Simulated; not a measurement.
**GdPd3: the effect of fixed moment**

The system is GdPd3.

```xyz
4
Lattice="4.0800 0.0000 0.0000 0.0000 4.0800 0.0000 0.0000 0.0000 4.0800" Properties=species:S:1:pos:R:3 pbc="T T T"
Gd    0.0000    0.0000    0.0000
Pd    2.0400    2.0400    0.0000
Pd    2.0400    0.0000    2.0400
Pd    0.0000    2.0400    2.0400
```

Alike in all runs:

| Item | Value |
| --- | --- |
| Program | unnamed code |
| Task | single point |
| Functional | PBEsol |
| Potentials or basis | built-in PAW |
| Cutoff | 420 eV (not typed: the program's choice for these potentials) |
| k mesh | 6 × 6 × 6 |
| Occupations | fermi-dirac, width 0.05 eV |

| fixed moment | spin | starting moments | energy over the lowest run (meV/atom) | pressure (GPa) |
| --- | --- | --- | --- | --- |
| 0 | collinear spin, program default start | - | 1980.3 | -2.8 |
| 1.8 | collinear spin, ferromagnetic start | [1.8, 0.0, 0.0, 0.0] μB | 1549.8 | -1.2 |
| 3.5 | collinear spin, ferromagnetic start | [3.5, 0.0, 0.0, 0.0] μB | 999.8 | 1.6 |
| 5.2 | collinear spin, ferromagnetic start | [5.2, 0.0, 0.0, 0.0] μB | 336.5 | 2.7 |
| 7 | collinear spin, ferromagnetic start | [7.0, 0.0, 0.0, 0.0] μB | 0.0 | -0.7 |
| 8.8 | collinear spin, ferromagnetic start | [8.8, 0.0, 0.0, 0.0] μB | 321.0 | 2.9 |
| 10.5 | collinear spin, ferromagnetic start | [10.5, 0.0, 0.0, 0.0] μB | ? | ? |
| 14 | collinear spin, ferromagnetic start | [14.0, 0.0, 0.0, 0.0] μB | 2624.1 | 22.9 |

**Question.** What does the run with fixed moment 10.5 give?

**Answer.** Energy over the lowest run 902.9 meV/atom; pressure 9.0 GPa.

Worked out: A parabola through the other rows of the energy over the lowest run, of slope 331 meV/atom per unit of fixed moment there, gives 851.1 meV/atom, against the run's 902.9. A parabola through the other rows of the pressure, of slope 2.82 GPa per unit of fixed moment there, gives 9.8 GPa, against the run's 9.0.

Caveats: the total moment is fixed, so each spin has its own Fermi level; the PAW data sets come from PBE, with cores solved anew for the run's functional, which leaves a small shift of forces and pressure; the thresholds are loose for stress.

Run times: 8 timed runs behind this (PBEsol single point; inputs of 4 atoms) took 4.1 to 24 s of wall time each (median 7 s), on 2 threads of Intel Xeon Platinum 8488C (Sapphire Rapids). Launch command: `dft run input.yaml --threads 2 --pin off --max-ram 5632MiB --backend cpu --events-out ev --progress --plain --runs-dir out`. The hosts were shared, so the times are rough. The program was a development build.
